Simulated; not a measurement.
CO on a (101) slab of Sn (I4/mmm (No. 139)), 3 planes, outer planes Sn (top) and Sn (bottom), 1 a cell of 39.1 Å², relaxed and still whole (its atoms last):

```xyz
14
Lattice="6.5133 0.0000 0.0000 -3.2566 6.0108 0.0000 0.0000 0.0000 24.6245" Properties=species:S:1:pos:R:3 pbc="T T T"
Sn    0.0000    1.7645    8.0000
Sn   -1.6283    4.7698    8.0000
Sn    3.2566    1.7645    8.0000
Sn    1.6283    4.7698    8.0000
Sn    0.0000    3.6951   10.4962
Sn    1.6283    0.6937   10.4886
Sn    3.2566    3.6951   10.4962
Sn    4.8850    0.6933   10.5046
Sn   -0.0042    5.6248   12.9970
Sn    1.6283    2.6212   12.9961
Sn    3.2609    5.6248   12.9970
Sn    4.8850    2.6335   13.0093
C     1.6283   -0.5076   15.8549
O     1.6283    0.3897   16.5605
```

These are results of DFT PBE+D3(BJ), scalar-relativistic, plane waves, PAW, not measurements. Settings: cutoff 420 eV, Γ-centred mesh 3×3×1 on the computed 14-atom cell, Gaussian smearing of 0.10 eV; no spin polarisation. The cell repeats along c with a dipole correction in the vacuum.

It binds with 0.18 eV a molecule against the clean slab and the free molecule (no zero-point or thermal terms); its shortest contact is C–Sn 3.29 Å. Take first-order desorption with no barrier to adsorption, no reaction on the face and an assumed prefactor of 10^13 s⁻¹.

(1) How long does a molecule stay at 473 K?

(2) Where does its peak lie in a desorption experiment heated at 5 K/s?

(3) Is this physisorption or chemisorption?

## Answers

(1) τ = ν⁻¹·exp(E/k_BT) with k_BT = 0.0408 eV: E/k_BT = 4.4, so τ ≈ 8×10^-12 s. At about one hit a site a second (10⁻⁶ mbar) the coverage is near τ × 1 s⁻¹, so a layer needs more than atmospheric pressure.

(2) The peak obeys E/(k_B·T_p²) = (ν/β)·exp(−E/k_BT_p). Solving gives T_p ≈ 71 K (E/k_BT_p = 29.2). An error of 0.1 eV in E moves it by about 40 K, and larger molecules have larger prefactors, which lowers it.

(3) The tightest contact, C–Sn 3.29 Å, is 1.53 times the sum of covalent radii, and deformation and lateral interaction add up to +0.01 eV; about 0.03 e cross the plane between them. This is physisorption.

The reference crystal is a form of Sn, which isn't its usual structure.

Wall times, where recorded: PBE+D3(BJ) cell relaxation, 2.8 s on 4 threads; PBE+D3(BJ) single point (3 runs, 2 to 14 atoms), 1.2 to 7.3 s each on 4 threads; PBE+D3(BJ) relaxation (5 runs, 2 to 14 atoms), 44 s to 7.1 min each on 1 to 4 threads. They ran on various AMD EPYC, Arm Neoverse and Intel Xeon processors (where recorded). Launch command of the longest: `dft run input.yaml --threads 4 --pin off --max-ram 10240MiB --backend cpu --events-out ev --progress --plain --runs-dir out`. Each time covers all that its run computed. Some hosts were shared, so the times are rough. The program was a development build.
